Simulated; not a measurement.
Sn$_{2}$Ir under pressure: fit and missing row

Sn$_{2}$Ir, Fm-3m, a = 6.347 Å. The structure is a COD entry; whether it is the stable form wasn't checked. The program: PBEsol, PAW, 420 eV, Γ-centred 12×12×12 mesh on 3 atoms, Gaussian smearing 0.10 eV; no spin polarisation. Cell and atoms are relaxed at each pressure, and no other structure is tried, so the rows at high pressure may lie past a change of phase.

| V (Å³/atom) | P (GPa) |
| --- | --- |
| 15.511 | 90.01 |
| 17.064 | 49.98 |
| 18.582 | 24.96 |
| 19.723 | 11.98 |
| ? | 4.00 |
| 21.145 | 1.00 |
| 21.312 | -0.01 |
| 21.485 | -1.00 |

Question: Take V0 = 21.312 Å³/atom, count pressures from its P0 = -0.01 GPa, fit the third-order Birch–Murnaghan form to the other rows, and predict the missing volume.

Answer: With the Eulerian strain f = ½[(V0/V)^(2/3) − 1] and y = (P − P0)/[3f(1 + 2f)^(5/2)], the form is the line y = B0 + 1.5 B0 (B0′ − 4) f. Rows (f, y): 0.11796, 149.8; 0.07987, 144.0; 0.04785, 138.4; 0.02651, 132.5; 0.00263, 126.3; -0.00269, 124.3. Means f = 0.04535, y = 135.88; Σ(Δf)² = 0.01096, ΣΔfΔy = 2.327; the slope is their ratio. y = 126.3 + 212.3 f GPa, so B0 = 126.3 GPa and B0′ = 4 + 2 × (212.3)/(3 × 126.3) = 5.12. P = 4.00 GPa is met at f = 0.00991 (y = 128.40), so V = V0 (1 + 2f)^(−3/2) = 20.694 Å³/atom. The run gave 20.689 Å³/atom, so the fit is 0.005 Å³/atom too high, within the rms miss on the fitted rows (0.017 Å³/atom). With a term in f² added B0′ becomes 5.62, so this figure hangs on the form.

Spin–orbit coupling is left out, which can shift energies with elements as heavy as these.

Cost: 8 of the runs behind this (inputs of 3 atoms) needed 17 to 57 s of wall time each (median 21 s), on one thread of Arm Neoverse N1 or Arm Neoverse V2. Of these: PBEsol cell relaxation, 57 s. Launch command of the longest: `dft run input.yaml --threads 1 --pin off --max-ram 1331MiB --backend cpu --events-out ev --progress --plain --runs-dir out`. The hosts were shared, and the program was a development build.
